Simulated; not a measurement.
# TaSnS2: one run, from forces to fields

Aim: for TaSnS2, a crystal from a database, its volume scaled a little, find its forces and stress, its levels, and how its atoms share the electrons. The atoms and the cell stay fixed.

All numbers below are computed with an electronic-structure code (DFT, r2SCAN, no spin polarisation, plane waves, PAW).

### 1 The system as given

The structure is hexagonal, space group P6_3/mmc (No. 194). Conventional cell: a = 3.351 Å, b = 3.351 Å, c = 17.681 Å, α = 90.00°, β = 90.00°, γ = 120.00°. Ta (site symmetry -6m2) has 6 S at 2.50 to 2.51 Å as nearest neighbours. Around S (site symmetry 3m) lie 3 Ta at 2.50 to 2.51 Å and 1 Sn at 2.83 Å. Around Sn (site symmetry -3m) lie 2 S at 2.83 Å.

Its coordinates follow in the input file.

It is a restart: the density comes from an earlier run on this cell.

### 2 Self-consistent run

Contents of input.yaml:

```yaml
crystal:
  lattice:
    - [1.675614, 2.902246, 0.0]
    - [-1.675614, 2.902246, 0.0]
    - [0.0, 0.0, 17.680822]
  atoms:
    - { symbol: Ta, position: [0.3333, 0.3334, 0.25] }
    - { symbol: Ta, position: [0.6666, 0.6667, 0.75] }
    - { symbol: S, position: [0.0, 0.0, 0.16] }
    - { symbol: S, position: [0.0, 0.0, 0.66] }
    - { symbol: S, position: [0.0, 0.0, 0.34] }
    - { symbol: S, position: [0.0, 0.0, 0.84] }
    - { symbol: Sn, position: [0.0, 0.0, 0.0] }
    - { symbol: Sn, position: [0.0, 0.0, 0.5] }
  symmetry: { tolerance: 0.0003 }
kpoints:
  mp_grid: { grid: [12, 12, 2], shift: [0, 0, 0] }
  band_path:
    path:
      - [0.0, 0.0, 0.0]
      - [0.49999994, -2.2e-07, 0.0]
      - [0.66666644, 0.333333, 0.0]
      - [0.0, 0.0, 0.0]
      - [0.0, 0.0, 0.5]
      - [0.49999994, -2.2e-07, 0.5]
      - [0.66666644, 0.333333, 0.5]
      - [0.0, 0.0, 0.5]
      - [0.49999994, -2.2e-07, 0.5]
      - [0.49999994, -2.2e-07, 0.0]
      - [0.66666644, 0.333333, 0.5]
    npoints: 6
magnetization:
  spin_polarized: false
scf:
  occupations: { method: fermi_dirac }
  lower_state_search: "off"
  max_iter: 200
hamiltonian:
  pseudopotentials: { kind: paw }
  xc: r2scan
basis:
  ecutwfc: 500
  fft_grid_basis: typed
output:
  forces: true
  stress: true
  eigenvalues: true
  bader: true
  populations: true
  elf: true
  write_potential: true
  volumetric_format: npy
  dos:
    e_range: [-12, 8]
    de: 0.05
    projected: { site_lists: { S: [S], Sn: [Sn], Ta: [Ta] } }
checkpoint:
  read: saved_state
```

Q: Predict the outcome of this session. Wanted: largest force; pressure; character; Bader charges.

The runs gave:

| quantity | value |
| --- | --- |
| largest force | 0.696 eV/Å on S |
| pressure | -3.6 GPa |
| formation energy (elements from separate runs) | -0.93 eV/atom |
| character | metal |
| density of states, mean within 0.25 eV of the Fermi level | 2.5 per eV per cell |
| Bader charges | Ta +1.68, S -1.05, Sn +0.41 e |

**Reading.** It is a metal; within 0.25 eV of the Fermi level the density of states averages 2.5 per eV per cell, mostly Ta d (44 %), Sn p (30 %) and S p (13 %). At -3.6 GPa the cell is stretched and would shrink, and unequal principal stresses would change its shape. Against the elements' reference phases (Ta bcc, alpha-S8 (Fddd), alpha-Sn (diamond); separate runs with the same functional) the formation energy is -0.93 eV per atom, so it is bound against them, though other compounds may compete. The atoms are not at rest: the largest force, 0.70 eV/Å, acts on S.

Time and hardware: the run behind this (8 atoms in its input) took 2.4 min on one thread (processor not recorded). The program was a development build.
